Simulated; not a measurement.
**GaSb under changes of volume**

One of the cells (24.084 Å³/atom); the others are scaled copies at fixed shape and fractional positions:

```xyz
2
Lattice="-1.5559 2.6750 2.8933 1.5559 -2.6750 2.8933 1.5559 2.6750 -2.8933" Properties=species:S:1:pos:R:3 pbc="T T T"
Sb    0.0000    0.0000    2.8933
Ga    0.0000    0.0000    0.0000
```

Measurements of this composition are mostly on another form, of space group No. 216.

- Program: an electronic-structure code
- Functional: r2SCAN
- Potentials or basis: all-electron LAPW, scalar-relativistic
- Cutoff: 222 eV (chosen from the basis error)
- Basis error allowed: 0.001 eV/atom
- k mesh: 10 × 10 × 10
- Occupations: fermi-dirac, width 0.05 eV
- Spin: no spin polarisation

| volume (Å³/atom) | energy over the lowest point (meV/atom) | pressure (GPa) |
| --- | --- | --- |
| 22.639 | 3.79 | 2.0 |
| 23.121 | 0.00 | 0.6 |
| 23.602 | 0.21 | -0.7 |
| 24.084 | 3.95 | -1.8 |
| 24.566 | 10.82 | -2.7 |
| 25.048 | 20.45 | -3.6 |
| 25.529 | ? | ? |

What does the run at 25.529 Å³/atom give?

Energy over the lowest point 32.49 meV/atom; pressure -4.4 GPa.

Worked out: A Birch-Murnaghan fit of order 3 (a polynomial in V^(-2/3)) to the other rows has its minimum at 23.33 Å³/atom with B0 = V·E''(V) = 61 GPa and B' = 5.0 at fixed shape and positions, which overstates the stiffness. It gives 32.49 meV/atom at 25.529 Å³/atom, against the run's 32.49, and -dE/dV = -4.4 GPa, against -4.4.

Energies are extrapolated to zero smearing.

Time and hardware: 7 timed runs behind this (r2SCAN single point; inputs of 2 atoms) took 24 to 27 s of wall time each (median 26 s), on one thread of Intel Xeon Platinum 8559C (Emerald Rapids). Launch command: `dft run input.yaml --threads 1 --pin off --max-ram 3072MiB --backend cpu --events-out ev --progress --plain --runs-dir out`. The hosts were shared, and the program was a development build.
